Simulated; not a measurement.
Runs of the program on NbB2. The structure is hexagonal, space group P6/mmm (No. 191). Conventional cell: a = 3.086 Å, b = 3.086 Å, c = 3.306 Å, α = 90.00°, β = 90.00°, γ = 120.00°. Nb (site symmetry 6/mmm) has 12 B at 2.43 Å as nearest neighbours. Around B (site symmetry -6m2) lie 3 B at 1.78 Å.

| task | level | potentials or basis | spin | U | k mesh | cutoff (eV) | smearing | hubbard projectors | double counting | other keys | mesh quality | gap on the mesh (eV) | pressure (GPa) |
| --- | --- | --- | --- | --- | --- | --- | --- | --- | --- | --- | --- | --- | --- |
| single point | revPBE+U | PseudoDojo standard (PBE files) | SOC, no magnetisation | Nb d U = 4.5 eV | 10 × 10 × 8 | 1116 | gaussian 0.1 eV | atomic | fll (the default) | - | not flagged | none | -0.5 |
| electron localisation function | r2SCAN+rVV10+U | built-in PAW earlier set | off | Nb d U = 6.0 eV | 10 × 10 × 8 | 710 | tetrahedron | ortho-atomic (the default) | fll | hamiltonian.hubbard = {"sites": [{"species": "Nb", "l": "d", "u_eff":  | not flagged | none | (a) |
| single point | revPBE+D3(BJ) | built-in PAW | SOC, no magnetisation | - | 10 × 10 × 8 | 420 | gaussian 0.05 eV | - | - | - | not flagged | none | (b) |
| projected density of states | PBE0+D4 | built-in PAW | SOC, no magnetisation | - | 6 × 6 × 5 | 420 | gaussian 0.15 eV | - | - | crystal.symmetry = detect False; scf.initial_density.chi_scale = 0.1 | coarse | none | -6.1 |
| computed Hubbard U | RPBE+D4+U | PseudoDojo stringent (PBE files) | collinear, random start | Nb d U = 5.3 eV | 7 × 7 × 6 | 1116 | fermi-dirac 0.025 eV | atomic | fll (the default) | - | not flagged | none | -13.5 |
| density of states | revPBE | built-in PAW | SOC, no magnetisation | - | 10 × 10 × 8 | 420 | gaussian 0.025 eV | - | - | - | not flagged | none | 9.4 |
| electron localisation function | HSE03 | PseudoDojo stringent (PBE files) | SOC, no magnetisation | - | 5 × 5 × 4 | 1116 | methfessel-paxton 0.1 eV | - | - | - | coarse | none | 3.0 |

Alike in all rows: cell as given.

**Question.** Fill in the values left out.

**Answer.** (a) 5.8; (b) -6.4.

Caveats: some runs use coarse meshes; pairwise dispersion overbinds metals, which lowers pressure and volume (some runs); the PAW data sets come from PBE, with cores solved anew for the run's functional, which leaves a small shift of forces and pressure (some runs); the potentials were made for another functional, which shifts forces and pressure (some runs); the U is typed as a test and isn't derived for this compound (some runs); the thresholds are loose for stress (some runs); U without spin polarisation on a metal has little footing (some runs); with tetrahedron occupations forces and stress needn't match the slope of the energy (some runs).

A k mesh can miss the band edges, and rows without SOC leave out spin-orbit coupling on Nb.

A gap of «none» marks a metal or a gap under the smearing width.

Timing: 7 timed runs behind this (inputs of 3 atoms) took 4.5 s to 3.8 min of wall time each (median 13 s), on 2 threads of Intel Xeon Platinum 8488C (Sapphire Rapids). Of these: revPBE+D3(BJ) single point with spin-orbit coupling, 4.5 s; revPBE+U single point with spin-orbit coupling, 13 s. Launch command: `dft run input.yaml --threads 2 --pin off --max-ram 5120MiB --backend cpu --events-out ev --progress --plain --runs-dir out`. The times give a sense of scale, and aren't a controlled comparison. The hosts were shared, so the times are rough. The program was a development build.
